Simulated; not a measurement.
# RbAlF$_{4}$: do energies and stresses tell the same story?

Theory: DFT r2SCAN, scalar-relativistic, plane waves, PAW.

Cutoff 500 eV; k points 6×6×4 on the computed 6-atom cell (Γ-centred); Gaussian smearing, width 0.02 eV; no spin polarisation.

Relaxed cell: P4/mmm, a = 3.659 Å, b = 3.659 Å, c = 6.266 Å, α = 90.00°, β = 90.00°, γ = 90.00°, 6 atoms in the primitive cell. Whether it is the stable form of this composition wasn't checked.

Energies at zero smearing and pressures from the stress tensor, at volumes with shape and atoms relaxed:
```
V (Å³/atom) E − E(first) (meV/atom) P (GPa)
     13.143                     0.00     4.56
     13.562                    -8.54     2.05
     13.981                   -11.13    -0.02
     14.401                    -8.80    -1.71
     14.820                    -2.44    -3.11
```

**Question.** Check P = −dE/dV between neighbouring volumes, and get the bulk modulus from the pressures alone.

**Answer.** With 1 eV/Å³ = 160.2 GPa:
```json
{"middle V (Å³/atom)": "13.352", "−ΔE/ΔV (GPa)": "3.264", "mean P (GPa)": "3.309"}
{"middle V (Å³/atom)": "13.772", "−ΔE/ΔV (GPa)": "0.988", "mean P (GPa)": "1.017"}
{"middle V (Å³/atom)": "14.191", "−ΔE/ΔV (GPa)": "-0.889", "mean P (GPa)": "-0.865"}
{"middle V (Å³/atom)": "14.611", "−ΔE/ΔV (GPa)": "-2.432", "mean P (GPa)": "-2.410"}
```

The two differ by 0.05 GPa at most. The mean of two end pressures misses the average over a step by about ΔV² P″/12, up to 0.04 GPa here; with that taken off 0.01 GPa remains. Around V = 13.981 Å³/atom, the two neighbours give B = −V ΔP/ΔV = 13.981 × 3.76 / 0.839 = 62.7 GPa, against B0 = 62.4 GPa from the Birch–Murnaghan fit of the energies.

Cost: 6 runs of about 9.3 core-minutes in all, on Intel Xeon Processor @ 2.50GHz (Skylake/Cascade Lake) (shared hosts).